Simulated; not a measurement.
## Na₂S — field gradients at the nuclei

The cell is a computed structure from the Materials Project (it need not be an observed phase), atoms as given.

```
Na S
1.0
     7.06397    0.00000    0.00000
     0.00000    4.29268    0.00000
     0.00000    0.00000    8.31111
Na S
8 4
Direct
  0.64498 0.25000 0.07294
  0.97897 0.75000 0.16796
  0.47897 0.75000 0.33204
  0.85502 0.75000 0.57294
  0.02103 0.25000 0.83204
  0.35502 0.75000 0.92706
  0.14498 0.25000 0.42706
  0.52103 0.25000 0.66796
  0.25311 0.25000 0.11234
  0.75311 0.25000 0.38766
  0.24689 0.75000 0.61234
  0.74689 0.75000 0.88766
```

Sites (sets of like atoms) are named by element and the number of their first atom in this list.

All values are calculated (DFT, PBE, plane waves and PAW, scalar-relativistic, 420 eV cutoff, Γ-centred 4×7×4 k-points, Fermi–Dirac smearing 0.02 eV), not measured.

C_Q = eQV_zz/h, which is 24.18 MHz for Q = 1 b and V_zz = 10²¹ V/m²; η = (V_xx − V_yy)/V_zz. Directions are in the Cartesian axes of the cell vectors above, for the atom listed; none is given where the gradient is under 0.02 or η is above 0.95.

Q: What field gradients does the calculation give at each kind of site?

A: 

| site | first atom | first shell | V_zz (10²¹ V/m²) | η | direction of V_zz (x, y, z) |
| --- | --- | --- | --- | --- | --- |
| Na1 | 1 | 4 S at 2.72–2.79 Å | -0.59 | 0.37 | -0.25 0.00 0.97 |
| Na2 | 2 | 5 S at 2.85–3.24 Å; also 8 Na at 3.26–3.53 Å | 0.41 | 0.02 | -0.08 0.00 1.00 |
| S | 9 | 9 Na at 2.72–3.24 Å | 0.59 | 0.87 | 0.29 0.00 0.96 |

Timing: the run behind this (12 atoms in its input) took 33 s (wall time) on one thread of Arm Neoverse V2. The command was `dft run input.yaml --threads 1 --pin off --max-ram 2560MiB --backend cpu --events-out ev --progress --plain --runs-dir out`. The host was shared, and the program was a development build.
